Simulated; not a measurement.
# YPO₄: relaxation

Launch command:

```bash
dft run input.yaml --threads 2 --pin off --max-ram 3584MiB --backend cpu --events-out ev --progress --plain --runs-dir out
```

The input file (plane waves):

```yaml
crystal:
  lattice:
    - [-3.45667156, 3.45667156, 3.02268516]
    - [3.45667156, -3.45667156, 3.02268516]
    - [3.45667156, 3.45667156, -3.02268516]
  atoms:
    - { symbol: "Y", position: [0.875, 0.125, 0.75] }
    - { symbol: "Y", position: [0.125, 0.875, 0.25] }
    - { symbol: P, position: [0.625, 0.375, 0.25] }
    - { symbol: P, position: [0.375, 0.625, 0.75] }
    - { symbol: O, position: [0.6398, 0.2147, 0.4251] }
    - { symbol: O, position: [0.2147, 0.2896, 0.5749] }
    - { symbol: O, position: [0.2896, 0.2147, 0.0749] }
    - { symbol: O, position: [0.2147, 0.6398, 0.9251] }
    - { symbol: O, position: [0.3602, 0.7853, 0.5749] }
    - { symbol: O, position: [0.7853, 0.3602, 0.0749] }
    - { symbol: O, position: [0.7104, 0.7853, 0.9251] }
    - { symbol: O, position: [0.7853, 0.7104, 0.4251] }
  symmetry: { tolerance: 0.0003 }
kpoints:
  mp_grid: { grid: [5, 5, 5], shift: [0, 0, 0] }
magnetization:
  spin_polarized: false
scf:
  occupations: { method: gaussian, width: 0.0823 }
  lower_state_search: "off"
hamiltonian:
  pseudopotentials: { kind: paw }
  xc: pbe
basis:
  ecutwfc: 420
  fft_grid_basis: typed
relax:
  max_steps: 80
  f_tol: 0.03
output:
  forces: true
  stress: true
  eigenvalues: true
  bader: true
  populations: true
  elf: true
  write_potential: true
  volumetric_format: npy
  dos:
    e_range: [-12, 8]
    de: 0.05
    projected: { site_lists: { O: [O], P: [P], "Y": ["Y"] } }
checkpoint:
  read: saved_state
```

Origin of the cell: a database entry, scaled a little.

The saved state is a converged single point of the same cell.

Steps:

```tsv
step	ΔF (meV/atom)	max force component (eV/Å)	SCF iterations	step was
1	0.0	0.087	5	accepted
2	-0.1	0.042	4	accepted
3	-0.1	0.001	4	accepted
```

Before:

Space group I4_1/amd (No. 141); the run's cell has a = 5.748 Å, b = 5.748 Å, c = 5.748 Å, α = 106.06°, β = 106.06°, γ = 116.54°. Shortest distances: O–P 1.55 Å, O–Y 2.31 Å, O–O 2.42 Å, P–Y 3.02 Å.

After:

Space group I4_1/amd (No. 141); the run's cell has a = 5.748 Å, b = 5.748 Å, c = 5.748 Å, α = 106.06°, β = 106.06°, γ = 116.54°. Shortest distances: O–P 1.55 Å, O–Y 2.31 Å, O–O 2.42 Å, P–Y 3.02 Å.

```yaml
crystal:
  lattice:
    - [-3.45667, 3.45667, 3.02269]
    - [3.45667, -3.45667, 3.02269]
    - [3.45667, 3.45667, -3.02269]
  atoms:
    - { symbol: Y, position: [0.87500, 0.12500, 0.75000] }
    - { symbol: Y, position: [0.12500, 0.87500, 0.25000] }
    - { symbol: P, position: [0.62500, 0.37500, 0.25000] }
    - { symbol: P, position: [0.37500, 0.62500, 0.75000] }
    - { symbol: O, position: [0.63985, 0.21451, 0.42533] }
    - { symbol: O, position: [0.21451, 0.28918, 0.57467] }
    - { symbol: O, position: [0.28918, 0.21451, 0.07467] }
    - { symbol: O, position: [0.21451, 0.63985, 0.92533] }
    - { symbol: O, position: [0.36015, 0.78549, 0.57467] }
    - { symbol: O, position: [0.78549, 0.36015, 0.07467] }
    - { symbol: O, position: [0.71082, 0.78549, 0.92533] }
    - { symbol: O, position: [0.78549, 0.71082, 0.42533] }
```

* Free energy lowered by: 0.1 meV/atom
* Final pressure: 2.53 GPa
* Relaxation steps listed: 3
* Gap on the mesh: 5.98 eV

Caveats: the SCF threshold is looser than advised for a stress; the relaxation held the start's symmetry, so the end may be a saddle point.

Time: 53 s on 2 threads of Intel(R) Xeon(R) Platinum 8488C (Sapphire Rapids), with other jobs on the host, peak memory 0.56 GiB, from a saved density.
